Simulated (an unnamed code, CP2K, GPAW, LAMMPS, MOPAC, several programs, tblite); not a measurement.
ZnCdSe2 (R3m) from semi-empirical methods to plane-wave DFT

ZnCdSe2 (R3m) from a database structure, relaxed with r2SCAN in the unnamed code, was computed with several methods. The symmetry is R3m (No. 160, trigonal); a = 4.159 Å, c = 20.590 Å in the conventional setting, 25.70 Å³ an atom. Around Zn lie 4 Se at 2.44–2.51 Å; around Cd lie 4 Se at 2.61–2.64 Å; around Se lie 3 Zn at 2.51 Å and 1 Cd at 2.64 Å; around Se lie 1 Zn at 2.44 Å and 3 Cd at 2.61 Å. Calculated for a static, non-magnetic cell.

```
Zn Cd Se
1.0
     2.07944    1.20056    6.86317
    -2.07944    1.20056    6.86317
     0.00000   -2.40113    6.86317
Zn Cd Se
1 1 2
Cartesian
  0.0000 0.0000 10.2864
  0.0000 0.0000 0.0377
  0.0000 0.0000 2.6818
  0.0000 0.0000 12.7311
```

Gaps and times are for a single point on this cell; volume and bulk modulus come from each method's own relaxation or energy curve at fixed shape, which is too stiff where a cell has free coordinates or axes. Times are rough, from shared hosts (Arm Neoverse V1), and each method has its own mesh and cell size. A dagger marks a closed or tiny gap in a crystal that DFT finds insulating: a failure of the method or a wrong SCF state. A double dagger marks a value from a curve with shape and coordinates held. A star marks a curve whose lowest point is an end point. PM6 (MOPAC), PM7 (MOPAC), GFN1-xTB (tblite), GFN2-xTB (tblite) treat a cluster of cells at its zone centre, which samples few k points: where these miss a band edge, the gap comes out too large for that reason alone. Gaps from k meshes are read at a limited set of points (mesh, symmetry points, PBE's band edges), so each method's own least gap may be somewhat smaller. Force fields have no electrons; where one was fitted to this phase, its volume and modulus reflect the fit. xTB and the PM methods were fitted mostly to molecules, and can miss a solid's gap by electronvolts. Minimal bases can be far off for gaps. d marks a direct gap, i an indirect one (no mark: not told apart), a dash a value that wasn't computed or didn't pass its checks.

```
                              method              kind  gap (eV)  own volume (Å³/atom)  bulk modulus (GPa)  atoms computed  processor time
            CdTeZnSeHgS0.sw (LAMMPS)       force field         –                 25.08                 61‡               4
light PBE (260 eV and a coarse mesh)  light plane-wave    0.72 d                     –                   –               4           4.2 s
                         PM6 (MOPAC)    semi-empirical      2.35                     –                   –             108
                   GFN1-xTB (tblite)     tight binding     0.00†                27.56‡                 40‡             108
                   GFN2-xTB (tblite)     tight binding      2.87               28.06*‡                28*‡             108
                         PM7 (MOPAC)    semi-empirical      2.43                26.92‡                 88‡             108
              PBE/single zeta (GPAW)       small basis    0.64 d                     –                   –               4
                                 PBE         semilocal    0.69 d                 26.57                 50‡               4            27 s
                      PBE/SZV (CP2K)       small basis    1.07 d                27.96‡                 52‡               4
                     PBE/DZVP (CP2K)       small basis    0.70 d                     –                   –               4
                              r2SCAN         semilocal    1.20 d                 25.70                 58‡               4            77 s
```

Against r2SCAN (1.20 eV) and with closed or daggered gaps left aside, the nearest gap at the points sampled is that of PBE/SZV (CP2K) (-0.13 eV) and the farthest that of GFN2-xTB (tblite) (+1.67 eV). r2SCAN is only a yardstick of convenience: semilocal gaps usually lie below measured ones, which GLLB-SC and hybrids aim to mend.

Volumes against r2SCAN's: CdTeZnSeHgS0.sw (LAMMPS) -2.4 %, PBE +3.4 %.

Runs without a result: GLLB-SC (GPAW) (single point, out of time).

Spin-orbit coupling is left out.
